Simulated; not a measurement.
NbTe2 under changes of volume

One of the cells (28.563 Å³/atom); the others are scaled copies at fixed shape and fractional positions:

```
Te Nb
1.0
     3.72046    0.00000    0.00000
    -1.86023    3.22202    0.00000
     0.00000    0.00000    7.14827
Te Nb
2 1
Direct
  0.33333 0.66667 0.25437
  0.66667 0.33333 0.74563
  0.00000 0.00000 0.00000
```

Measurements of this composition are mostly on another form, of space group No. 12.

| Property | Result |
| --- | --- |
| Program | unnamed code |
| Functional | PBE |
| Potentials or basis | built-in PAW |
| Cutoff | 420 eV (not typed: the program's choice for these potentials) |
| k mesh | 8 × 8 × 4 |
| Occupations | fermi-dirac, width 0.05 eV |
| Spin | no spin polarisation |

```csv
volume (Å³/atom),energy over the lowest point (meV/atom),pressure (GPa),largest force (eV/Å)
26.849,22.62,4.9,0.880
27.421,8.77,3.0,0.602
27.992,1.45,1.2,0.344
28.563,0.00,-0.3,0.104
29.134,3.82,-1.7,0.118
29.706,?,?,?
30.277,25.13,-4.1,0.517
```

What does the run at 29.706 Å³/atom give?

Energy over the lowest point 12.35 meV/atom; pressure -3.0 GPa; largest force 0.325 eV/Å.

Worked out: A Birch-Murnaghan fit of order 3 (a polynomial in V^(-2/3)) to the other rows has its minimum at 28.43 Å³/atom with B0 = V·E''(V) = 75 GPa and B' = 4.4 at fixed shape and positions, which overstates the stiffness. It gives 12.36 meV/atom at 29.706 Å³/atom, against the run's 12.35, and -dE/dV = -3.0 GPa, against -3.0.

Energies are extrapolated to zero smearing.

Caveats: this functional lacks dispersion, which binds the layers, so the pressure and a relaxed spacing across them are unreliable.

Timing: 7 timed runs behind this (PBE single point; inputs of 3 atoms) took 3.3 to 5.8 s of wall time each (median 4.2 s), on 2 threads of Arm Neoverse N1. Launch command: `dft run input.yaml --threads 2 --pin off --max-ram 5120MiB --backend cpu --events-out ev --progress --plain --runs-dir out`. The hosts were shared with other jobs. The program was a development build.
